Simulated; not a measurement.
CrN: the effect of fixed moment

The system is CrN.

```
CELL_PARAMETERS angstrom
0.00000 2.19986 2.19986
2.19986 0.00000 2.19986
2.19986 2.19986 0.00000
ATOMIC_POSITIONS crystal
Cr 0.75000 0.75000 0.75000
N 0.00000 0.00000 0.00000
```

The cell comes from a database or a generator and needn't be the stable form of this composition.

Alike in all runs:

- Program: an electronic-structure code
- Task: single point
- Functional: PBE
- Potentials or basis: built-in PAW
- Cutoff: 420 eV (not typed: the program's choice for these potentials)
- k mesh: 9 × 9 × 9
- Occupations: fermi-dirac, width 0.05 eV

Problem. One run gave: energy over the lowest run 233.5 meV/atom; pressure 17.1 GPa. Which fixed moment did it use?
A. 1.5
B. 2.2
C. 4.5
D. 3
E. 0

Solution. D.

```csv
fixed moment,spin,starting moments,energy over the lowest run (meV/atom),pressure (GPa)
0,"collinear spin, program default start",-,143.1,-11.9
0.8,"collinear spin, ferromagnetic start","[0.8, 0.0] μB",77.3,-10.2
1.5,"collinear spin, ferromagnetic start","[1.5, 0.0] μB",4.6,-5.3
2.2,"collinear spin, ferromagnetic start","[2.2, 0.0] μB",0.0,2.0
3,"collinear spin, ferromagnetic start","[3.0, 0.0] μB",233.5,17.1
3.8,"collinear spin, ferromagnetic start","[3.8, 0.0] μB",1226.8,36.0
4.5,"collinear spin, ferromagnetic start","[4.5, 0.0] μB",2213.1,55.1
6,"collinear spin, ferromagnetic start","[6.0, 0.0] μB",4591.4,100.2
```

Caveats: the total moment is fixed, so each spin has its own Fermi level; the thresholds are loose for stress; a cell with one magnetic atom can't hold antiferromagnetic order, which such compounds often take (some runs); the pressure on the cell as given is tens of GPa (some runs).

Cost: 8 timed runs behind this (PBE single point; inputs of 2 atoms) took 0.69 to 1.5 s of wall time each (median 1.4 s), on 2 threads of Arm Neoverse V2. Launch command: `dft run input.yaml --threads 2 --pin off --max-ram 5632MiB --backend cpu --events-out ev --progress --plain --runs-dir out`. The hosts were shared with other jobs. The program was a development build.
